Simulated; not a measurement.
## Relaxation: BiSI

Launch command:

```bash
dft run input.yaml --threads 2 --pin off --max-ram 3584MiB --backend cpu --events-out ev --progress --plain --runs-dir out
```

The input file (plane waves):

```yaml
crystal:
  lattice:
    - [8.430407, 0.0, 0.0]
    - [0.0, 10.114495, 0.0]
    - [0.0, 0.0, 4.125518]
  atoms:
    - { symbol: Bi, position: [0.13, 0.127, 0.25] }
    - { symbol: Bi, position: [0.87, 0.873, 0.75] }
    - { symbol: Bi, position: [0.63, 0.373, 0.25] }
    - { symbol: Bi, position: [0.37, 0.627, 0.75] }
    - { symbol: I, position: [0.48, 0.82, 0.25] }
    - { symbol: I, position: [0.52, 0.18, 0.75] }
    - { symbol: I, position: [0.98, 0.68, 0.25] }
    - { symbol: I, position: [0.02, 0.32, 0.75] }
    - { symbol: S, position: [0.825, 0.04, 0.25] }
    - { symbol: S, position: [0.175, 0.96, 0.75] }
    - { symbol: S, position: [0.325, 0.46, 0.25] }
    - { symbol: S, position: [0.675, 0.54, 0.75] }
  symmetry: { tolerance: 0.0003 }
kpoints:
  mp_grid: { grid: [3, 3, 6], shift: [0, 0, 0] }
magnetization:
  spin_polarized: false
scf:
  occupations: { method: fermi_dirac, width: 0.1226 }
  lower_state_search: "off"
hamiltonian:
  pseudopotentials: { kind: paw }
  xc: pbesol
basis:
  ecutwfc: 420
  fft_grid_basis: typed
relax:
  max_steps: 60
  cell: { p_target: 0.0 }
  f_tol: 0.03
output:
  forces: true
  stress: true
  eigenvalues: true
  bader: true
  populations: true
  elf: true
  write_potential: true
  volumetric_format: npy
  dos:
    e_range: [-12, 8]
    de: 0.05
    projected: { site_lists: { Bi: [Bi], I: [I], S: [S] } }
checkpoint:
  read: saved_state
```

Origin of the cell: a database entry, scaled a little.

The saved state is a converged single point of the same cell.

Steps («new basis» is an SCF on plane waves selected anew at the same cell):

| step | ΔF (meV/atom) | max force component (eV/Å) | P (GPa) | volume (Å³) | SCF iterations | step was |
| --- | --- | --- | --- | --- | --- | --- |
| 1 | 0.0 | 1.059 | 3.19 | 351.78 | 6 | accepted |
| 2 | -77.8 | 0.399 | -0.41 | 362.22 | 6 | accepted |
| 3 | -88.2 | 0.198 | -0.02 | 361.28 | 6 | accepted |
| 4 | -91.3 | 0.143 | 0.26 | 357.26 | 6 | accepted |
| 5 | -92.6 | 0.041 | 0.03 | 358.45 | 6 | accepted |
| 6 | -92.7 | 0.006 | 0.02 | 358.56 | 6 | accepted |
| 7 | -92.8 | 0.006 | 0.02 | 358.56 | 6 | new basis |

Step 1, with forces in eV/Å:

```xyz
12
Lattice="8.430 0.000 0.000 0.000 10.114 0.000 0.000 0.000 4.126" Properties=species:S:1:pos:R:3:forces:R:3 pbc="T T T" step=1
Bi    1.096    1.285    1.031    0.000   -0.592    0.000
Bi    7.334    8.830    3.094    0.000    0.592    0.000
Bi    5.311    3.773    1.031    0.000    0.592    0.000
Bi    3.119    6.342    3.094    0.000   -0.592    0.000
I     4.047    8.294    1.031    0.878    1.059    0.000
I     4.384    1.821    3.094   -0.878   -1.059    0.000
I     8.262    6.878    1.031    0.878   -1.059    0.000
I     0.169    3.237    3.094   -0.878    1.059    0.000
S     6.955    0.405    1.031    0.744    0.830    0.000
S     1.475    9.710    3.094   -0.744   -0.830    0.000
S     2.740    4.653    1.031    0.744   -0.830    0.000
S     5.691    5.462    3.094   -0.744    0.830    0.000
```

Step 2, with forces in eV/Å:

```xyz
12
Lattice="8.299 0.000 0.000 0.000 10.337 0.000 0.000 0.000 4.222" Properties=species:S:1:pos:R:3:forces:R:3 pbc="T T T" step=2
Bi    1.085    1.282    1.056    0.384   -0.147    0.000
Bi    7.214    9.055    3.167   -0.384    0.147    0.000
Bi    5.234    3.887    1.056    0.384    0.147    0.000
Bi    3.065    6.451    3.167   -0.384   -0.147    0.000
I     4.127    8.608    1.056    0.102   -0.152    0.000
I     4.172    1.729    3.167   -0.102    0.152    0.000
I     8.277    6.898    1.056    0.102    0.152    0.000
I     0.022    3.440    3.167   -0.102   -0.152    0.000
S     6.955    0.546    1.056   -0.312   -0.399    0.000
S     1.344    9.791    3.167    0.312    0.399    0.000
S     2.805    4.623    1.056   -0.312    0.399    0.000
S     5.494    5.715    3.167    0.312   -0.399    0.000
```

Step 3, with forces in eV/Å:

```xyz
12
Lattice="8.420 0.000 0.000 0.000 10.222 0.000 0.000 0.000 4.198" Properties=species:S:1:pos:R:3:forces:R:3 pbc="T T T" step=3
Bi    1.089    1.239    1.049    0.198    0.113    0.000
Bi    7.330    8.983    3.148   -0.198   -0.113    0.000
Bi    5.299    3.872    1.049    0.198   -0.113    0.000
Bi    3.120    6.350    3.148   -0.198    0.113    0.000
I     4.232    8.479    1.049    0.100   -0.010    0.000
I     4.187    1.743    3.148   -0.100    0.010    0.000
I     8.442    6.854    1.049    0.100    0.010    0.000
I    -0.023    3.368    3.148   -0.100   -0.010    0.000
S     7.029    0.517    1.049    0.061   -0.049    0.000
S     1.391    9.705    3.148   -0.061    0.049    0.000
S     2.819    4.594    1.049    0.061    0.049    0.000
S     5.601    5.628    3.148   -0.061   -0.049    0.000
```

Step 4, with forces in eV/Å:

```xyz
12
Lattice="8.427 0.000 0.000 0.000 10.276 0.000 0.000 0.000 4.126" Properties=species:S:1:pos:R:3:forces:R:3 pbc="T T T" step=4
Bi    1.102    1.258    1.031    0.143    0.069    0.000
Bi    7.325    9.018    3.094   -0.143   -0.069    0.000
Bi    5.316    3.880    1.031    0.143   -0.069    0.000
Bi    3.111    6.396    3.094   -0.143    0.069    0.000
I     4.290    8.528    1.031    0.059   -0.004    0.000
I     4.137    1.748    3.094   -0.059    0.004    0.000
I     8.504    6.886    1.031    0.059    0.004    0.000
I    -0.077    3.390    3.094   -0.059   -0.004    0.000
S     7.040    0.524    1.031    0.035   -0.054    0.000
S     1.386    9.752    3.094   -0.035    0.054    0.000
S     2.827    4.614    1.031    0.035    0.054    0.000
S     5.600    5.662    3.094   -0.035   -0.054    0.000
```

Step 5, with forces in eV/Å:

```xyz
12
Lattice="8.447 0.000 0.000 0.000 10.283 0.000 0.000 0.000 4.127" Properties=species:S:1:pos:R:3:forces:R:3 pbc="T T T" step=5
Bi    1.130    1.277    1.032   -0.010   -0.041    0.000
Bi    7.316    9.007    3.095    0.010    0.041    0.000
Bi    5.354    3.865    1.032   -0.010    0.041    0.000
Bi    3.093    6.418    3.095    0.010   -0.041    0.000
I     4.331    8.524    1.032    0.021    0.024    0.000
I     4.116    1.760    3.095   -0.021   -0.024    0.000
I     8.554    6.901    1.032    0.021   -0.024    0.000
I    -0.107    3.382    3.095   -0.021    0.024    0.000
S     7.082    0.506    1.032   -0.011   -0.004    0.000
S     1.365    9.778    3.095    0.011    0.004    0.000
S     2.858    4.636    1.032   -0.011    0.004    0.000
S     5.588    5.647    3.095    0.011   -0.004    0.000
```

Step 7, with forces in eV/Å:

```xyz
12
Lattice="8.454 0.000 0.000 0.000 10.275 0.000 0.000 0.000 4.128" Properties=species:S:1:pos:R:3:forces:R:3 pbc="T T T" step=7
Bi    1.127    1.273    1.032   -0.001   -0.001    0.000
Bi    7.327    9.002    3.096    0.001    0.001    0.000
Bi    5.354    3.865    1.032   -0.001    0.001    0.000
Bi    3.100    6.410    3.096    0.001   -0.001    0.000
I     4.344    8.519    1.032    0.003    0.006    0.000
I     4.110    1.755    3.096   -0.003   -0.006    0.000
I     8.571    6.893    1.032    0.003   -0.006    0.000
I    -0.117    3.382    3.096   -0.003    0.006    0.000
S     7.085    0.506    1.032   -0.002   -0.003    0.000
S     1.369    9.769    3.096    0.002    0.003    0.000
S     2.858    4.631    1.032   -0.002    0.003    0.000
S     5.596    5.643    3.096    0.002   -0.003    0.000
```

```yaml
Free_energy_lowered_by: 92.8 meV/atom
Volume_change: 1.93 %
Final_pressure: 0.02 GPa
Relaxation_steps_listed: 7
Formation_energy_elements_under_the_same_functional_gases_as_molecules_uncorrected: -0.431 eV/atom
Gap_on_the_mesh: 1.73 eV
```

Caveats: no spin-orbit coupling, though heavy elements are present; the relaxation held the start's symmetry, so the end may be a saddle point.

Time: 4 min on 2 threads of Intel(R) Xeon(R) Platinum 8259CL CPU @ 2.50GHz (Skylake/Cascade Lake), on a shared host, peak memory 1.1 GiB, from a saved density.
